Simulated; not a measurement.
# Choice of functional: ZrRh

```xyz
2
Lattice="3.2950 0.0000 0.0000 0.0000 3.2950 0.0000 0.0000 0.0000 3.2950" Properties=species:S:1:pos:R:3 pbc="T T T"
Zr    1.6475    1.6475    1.6475
Rh    0.0000    0.0000    0.0000
```

Atom numbers follow the list: Zr1, Rh2.

The cell is COD entry 1523579, as deposited and not checked against the literature; nothing was relaxed.

Spin polarisation is left out, and whether a magnetic state lies lower isn't shown here.

One fixed cell is solved with several functionals by all-electron LAPW, scalar-relativistically. A positive pressure means that the functional wants a larger cell.

Settings: a Γ-centred 11×11×11 k mesh, Fermi–Dirac smearing of 0.05 eV, basis error target 1 meV/atom, no spin polarisation.

Question: Order the settings by the pressure that they give at this fixed cell, lowest first.
A. r²SCAN
B. PBE
C. PBEsol
D. LDA

Answer: D (-10.10 GPa), C (-6.11 GPa), A (-1.99 GPa), B (0.10 GPa).

```csv
setting,P (GPa),"lowest level at Γ above −25 eV, from the valence-band top or, without a gap, the Fermi level (eV)"
PBE,0.10,-6.89
LDA,-10.10,-6.91
PBEsol,-6.11,-6.93
r²SCAN,-1.99,-7.29
```

Run times: 4 timed runs behind this (inputs of 2 atoms) needed 23 to 31 s of wall time each, on one thread of Arm Neoverse V1 (where recorded). Some hosts were shared with other jobs. The program was a development build.
